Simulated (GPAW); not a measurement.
Runs of GPAW 26.7.0 on SiC (Moissanite 3C). It takes space group F-43m (No. 216, cubic). The conventional cell has a = 4.358 Å, b = 4.358 Å, c = 4.358 Å, α = 90.00°, β = 90.00°, γ = 90.00°. Si (site symmetry -43m) has 4 C at 1.89 Å as nearest neighbours. Around C (site symmetry -43m) lie 4 Si at 1.89 Å. 

```csv
task,level,potentials or basis,cell,smearing,optimizer,fmax,max steps,convergence,eigensolver,gap on the mesh (eV),pressure (GPa),relaxed volume (Å³/atom)
relaxation of cell and atoms,PBEsol,"PAW data sets generated in the run's folder for this functional, pw",relaxed,fermi-dirac 0.05 eV,FIRE,0.05 eV/Å,40,density=1e-05 forces=0.0001,-,1.24,0.4,(b)
band structure,BLYP,"PAW data sets generated in the run's folder for this functional, pw",as given,fermi-dirac 0.05 eV,-,-,-,-,davidson,1.70,8.7,-
band structure,LDA,"the program's PAW data sets (release 1.2.1) made for this functional, pw",as given,fermi-dirac 0.05 eV,-,-,-,-,-,(a),-3.3,-
relaxation of cell and atoms,PBE,"GPAW PAW data sets (gpaw-data 1.2.1), pw",relaxed,fermi-dirac 0.05 eV,BFGS,0.02 eV/Å,100,density=1e-05 forces=0.0001,-,1.37,0.1,10.56
single point,PBE,"GPAW PAW data sets (gpaw-data 1.2.1), pw",as given,gaussian 0.013 eV,-,-,-,-,-,1.35,4.5,-
relaxation of cell and atoms,BLYP,"PAW data sets generated in the run's folder for this functional, pw",relaxed,fermi-dirac 0.05 eV,FIRE,0.02 eV/Å,60,density=1e-05 forces=0.0001,davidson,(c),-0.3,10.79
single point,PBE,"GPAW PAW data sets (gpaw-data 1.2.1), pw",as given,gaussian 0.014 eV,-,-,-,-,-,1.35,4.5,-
band structure,PBE,"GPAW PAW data sets (gpaw-data 1.2.1), pw",as given,fermi-dirac 0.05 eV,-,-,-,-,-,1.35,4.5,-
band structure,r2SCAN,"GPAW PAW data sets (gpaw-data 1.2.1), pw",as given,fermi-dirac 0.05 eV,-,-,-,-,-,1.74,1.0,-
single point,PBE,"GPAW PAW data sets (gpaw-data 1.2.1), pw",as given,gaussian 0.015 eV,-,-,-,-,-,1.35,4.5,-
relaxation of cell and atoms,RPBE,"the program's PAW data sets (release 1.2.1) made for this functional, pw",relaxed,fermi-dirac 0.05 eV,LBFGS,0.01 eV/Å,100,density=1e-05 forces=0.0001,-,1.39,0.0,10.72
band structure,PBEsol,"PAW data sets generated in the run's folder for this functional, pw",as given,fermi-dirac 0.05 eV,-,-,-,-,-,1.24,1.0,-
```

Alike in all rows: no spin polarisation; k mesh 10 × 10 × 10; cutoff (eV) 800.

Estimate the missing entries.

(a) 1.31; (b) 10.37; (c) 1.73.

Caveats: the real-space grid changes only in steps as the cell moves (some runs); the PAW data sets were made with another functional, which shifts forces and pressure a little (some runs).

A k mesh can miss the band edges.

Run times: 12 timed runs behind this (inputs of 2 atoms) needed 14 to 79 s of wall time each (median 29 s), on one thread of Arm Neoverse V1. Among them: PBE single point (3 runs), 14 s each; PBE band structure, 26 s; LDA band structure, 31 s; PBEsol cell relaxation, 35 s; RPBE cell relaxation, 47 s; r2SCAN band structure, 79 s. This isn't a like-for-like benchmark. The hosts were shared, so the times are rough.
